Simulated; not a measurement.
## How much do the gradients of CdTeMoO6 depend on the method?

Cell: a Materials Project structure (computed, not necessarily an observed phase), taken as it stands.

```cif
data_CdTeMoO6
_symmetry_space_group_name_H-M 'P-42_1m'
_symmetry_Int_Tables_number 113
_cell_length_a 5.3616
_cell_length_b 5.3616
_cell_length_c 9.3456
_cell_angle_alpha 90.000
_cell_angle_beta 90.000
_cell_angle_gamma 90.000
loop_
_atom_site_label
_atom_site_type_symbol
_atom_site_symmetry_multiplicity
_atom_site_Wyckoff_symbol
_atom_site_fract_x
_atom_site_fract_y
_atom_site_fract_z
Cd Cd 2 b 0.0000 0.0000 0.5000
Te Te 2 c 0.5000 0.0000 0.7555
Mo Mo 2 c 0.5000 0.0000 0.1864
O7 O 4 e 0.6821 0.1821 0.0729
O9 O 4 e 0.1920 0.6920 0.3777
O11 O 4 e 0.7812 0.2812 0.7146
```

One atom of each set is listed.

First run. The numbers come from a DFT calculation (PBE, plane waves and PAW, scalar-relativistic, 420 eV cutoff, Γ-centred 4×4×3 k-points, Fermi–Dirac smearing 0.02 eV).

```csv
site,V_zz (10²¹ V/m²),η
Cd,1.83,0.00
Te,-45.9,0.63
Mo,-8.40,0.96
O7,-1.41,0.17
O9,10.34,0.46
O11,6.95,0.61
```

Second run. The same atoms and settings, except that the functional is r2SCAN and the cutoff is 500 eV.

(1) What does the second run give?

## Answers

(1) 

```json
{"site": "Cd", "V_zz": "2.10", "η": "0.00", "change of V_zz": "+0.27"}
{"site": "Te", "V_zz": "-49.0", "η": "0.63", "change of V_zz": "-3.06"}
{"site": "Mo", "V_zz": "-9.12", "η": "0.79", "change of V_zz": "-0.72"}
{"site": "O7", "V_zz": "-1.54", "η": "0.03", "change of V_zz": "-0.13"}
{"site": "O9", "V_zz": "10.81", "η": "0.38", "change of V_zz": "+0.47"}
{"site": "O11", "V_zz": "7.25", "η": "0.60", "change of V_zz": "+0.30"}
```

The largest change of V_zz is on Te, from -45.9 to -49.0. In per cent, |V_zz| changes by +15 on Cd, +7 on Te, +9 on Mo, +4 to +9 on O (all sites that start above 0.5). Where |V_zz| stays above 0.1, η moves most on Mo, from 0.96 to 0.79.

Without spin–orbit coupling the gradients at and beside Te can be off by some per cent, at some sites by more.
For the first run: The largest force is 1.0 eV/Å, so the atoms aren't at the calculated equilibrium and relaxing them would move these values.
For the second run: At this cell the r2SCAN pressure is -7 GPa, so with r2SCAN the cell would shrink if it were relaxed. The entry's cell may itself be off. The largest force is 1.5 eV/Å, so the atoms aren't at the calculated equilibrium and relaxing them would move these values.

Time and hardware: of two timed runs behind this (inputs of 18 atoms), the shorter needed 55 s of wall time and the longer 94 s, on one thread of Arm Neoverse V1. Launch command: `dft run input.yaml --threads 1 --pin off --max-ram 2560MiB --backend cpu --events-out ev --progress --plain --runs-dir out`. The hosts were shared with other jobs. The program was a development build.
